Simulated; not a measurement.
A relaxation computed with an electronic-structure code, from input to last step.

```yaml
crystal:
  lattice:
    - [3.2499988905, 0.0, 0.0]
    - [-1.6249994452, 2.8145816014, 0.0]
    - [0.0, 0.0, 4.48]
  atoms:
    - { symbol: Mn, position: [0.0, 0.0, 0.0], spin: 4.52 }
    - { symbol: H, position: [0.3333333333, 0.6666666667, 0.446] }
    - { symbol: H, position: [0.6666666667, 0.3333333333, 0.554] }
    - { symbol: O, position: [0.3333333333, 0.6666666667, 0.226] }
    - { symbol: O, position: [0.6666666667, 0.3333333333, 0.774] }
basis:
  ecutwfc: 420
kpoints:
  mp_grid: { grid: [6, 6, 4] }
hamiltonian:
  xc: pbe
scf:
  occupations: { method: gaussian, width: 0.1 }
  lower_state_search: "off"
output:
  forces: true
  stress: true
  eigenvalues: true
  populations: true
magnetization:
  spin_polarized: true
relax:
  adjacent_minimum: "off"
  f_tol: 0.04
  max_steps: 70
  cell: { stress_tol: 0.4 }
```

```bash
dft run input.yaml --threads 1 --pin off --max-ram 2560MiB --backend cpu --events-out ev --progress --plain --runs-dir out
```

Level of theory: DFT PBE, scalar-relativistic, plane waves, PAW.

Of 8 frames 8 are shown, positions in Å and forces in eV/Å; the SCF threshold varies from step to step. Steps run on the plane waves of an earlier cell, with a Pulay correction in the pressure. The basis is chosen afresh for the last frame, the zero of the energies, and at times for earlier ones too; energy and pressure step there, also at an unchanged geometry. Here that happened at step 5 (-7 meV/atom, 1.1 GPa); the frames before carry an error of that size.

```xyz
5
Lattice="3.2500 0.0000 0.0000 -1.6250 2.8146 0.0000 0.0000 0.0000 4.4800" Properties=species:S:1:pos:R:3:forces:R:3 pbc="T T T" step=1 free_energy_over_end_meV_per_atom=37.67 pressure_GPa=10.94
Mn    0.0000    0.0000    0.0000    0.0000    0.0000    0.0000
H     0.0000    1.8764    1.9981    0.0000    0.0000   -0.4856
H     1.6250    0.9382    2.4819    0.0000    0.0000    0.4856
O     0.0000    1.8764    1.0125    0.0000    0.0000    1.3282
O     1.6250    0.9382    3.4675    0.0000    0.0000   -1.3282
5
Lattice="3.3175 0.0000 0.0000 -1.6587 2.8730 0.0000 0.0000 0.0000 4.6965" Properties=species:S:1:pos:R:3:forces:R:3 pbc="T T T" step=2 free_energy_over_end_meV_per_atom=10.40 pressure_GPa=2.79
Mn    0.0000    0.0000    0.0000    0.0000    0.0000    0.0000
H     0.0000    1.9154    2.0210    0.0000    0.0000   -0.1100
H     1.6587    0.9577    2.6755    0.0000    0.0000    0.1100
O     0.0000    1.9154    1.0450    0.0000    0.0000    0.4268
O     1.6587    0.9577    3.6515    0.0000    0.0000   -0.4268
5
Lattice="3.3389 0.0000 0.0000 -1.6694 2.8915 0.0000 0.0000 0.0000 4.6888" Properties=species:S:1:pos:R:3:forces:R:3 pbc="T T T" step=3 free_energy_over_end_meV_per_atom=7.89 pressure_GPa=0.53
Mn    0.0000    0.0000    0.0000    0.0000    0.0000    0.0000
H     0.0000    1.9277    2.0451    0.0000    0.0000    0.1017
H     1.6694    0.9638    2.6437    0.0000    0.0000   -0.1017
O     0.0000    1.9277    1.0740    0.0000    0.0000   -0.1442
O     1.6694    0.9638    3.6148    0.0000    0.0000    0.1442
5
Lattice="3.3488 0.0000 0.0000 -1.6744 2.9001 0.0000 0.0000 0.0000 4.6980" Properties=species:S:1:pos:R:3:forces:R:3 pbc="T T T" step=4 free_energy_over_end_meV_per_atom=8.01 pressure_GPa=0.01
Mn    0.0000    0.0000    0.0000    0.0000    0.0000    0.0000
H     0.0000    1.9334    2.0388    0.0000    0.0000    0.0175
H     1.6744    0.9667    2.6592    0.0000    0.0000   -0.0175
O     0.0000    1.9334    1.0658    0.0000    0.0000   -0.0120
O     1.6744    0.9667    3.6322    0.0000    0.0000    0.0120
5
Lattice="3.3488 0.0000 0.0000 -1.6744 2.9001 0.0000 0.0000 0.0000 4.6980" Properties=species:S:1:pos:R:3:forces:R:3 pbc="T T T" step=5 free_energy_over_end_meV_per_atom=0.95 pressure_GPa=1.07
Mn    0.0000    0.0000    0.0000    0.0000    0.0000    0.0000
H     0.0000    1.9334    2.0388    0.0000    0.0000    0.0120
H     1.6744    0.9667    2.6592    0.0000    0.0000   -0.0120
O     0.0000    1.9334    1.0658    0.0000    0.0000   -0.0058
O     1.6744    0.9667    3.6322    0.0000    0.0000    0.0058
5
Lattice="3.3599 0.0000 0.0000 -1.6800 2.9098 0.0000 0.0000 0.0000 4.7516" Properties=species:S:1:pos:R:3:forces:R:3 pbc="T T T" step=6 free_energy_over_end_meV_per_atom=0.96 pressure_GPa=0.29
Mn    0.0000    0.0000    0.0000    0.0000    0.0000    0.0000
H     0.0000    1.9398    2.0378    0.0000    0.0000    0.0163
H     1.6800    0.9699    2.7138    0.0000    0.0000   -0.0163
O     0.0000    1.9398    1.0650    0.0000    0.0000   -0.0196
O     1.6800    0.9699    3.6866    0.0000    0.0000    0.0196
5
Lattice="3.3623 0.0000 0.0000 -1.6812 2.9119 0.0000 0.0000 0.0000 4.7998" Properties=species:S:1:pos:R:3:forces:R:3 pbc="T T T" step=7 free_energy_over_end_meV_per_atom=1.35 pressure_GPa=-0.05
Mn    0.0000    0.0000    0.0000    0.0000    0.0000    0.0000
H     0.0000    1.9412    2.0380    0.0000    0.0000   -0.0062
H     1.6812    0.9706    2.7619    0.0000    0.0000    0.0062
O     0.0000    1.9412    1.0648    0.0000    0.0000    0.0103
O     1.6812    0.9706    3.7350    0.0000    0.0000   -0.0103
5
Lattice="3.3623 0.0000 0.0000 -1.6812 2.9119 0.0000 0.0000 0.0000 4.7998" Properties=species:S:1:pos:R:3:forces:R:3 pbc="T T T" step=8 free_energy_over_end_meV_per_atom=0.00 pressure_GPa=0.01
Mn    0.0000    0.0000    0.0000    0.0000    0.0000    0.0000
H     0.0000    1.9412    2.0380    0.0000    0.0000   -0.0078
H     1.6812    0.9706    2.7619    0.0000    0.0000    0.0078
O     0.0000    1.9412    1.0648    0.0000    0.0000    0.0124
O     1.6812    0.9706    3.7350    0.0000    0.0000   -0.0124
```

Time: 12 s on 1 thread of Intel(R) Xeon(R) 6975P-C (Granite Rapids), on a shared host, peak memory 0.37 GiB.

The k mesh is coarse. The cell holds one magnetic atom, so it can only be ferromagnetic; an antiferromagnetic order may lie lower. The cell holds layers, and where no dispersion correction was added their binding is poorly described.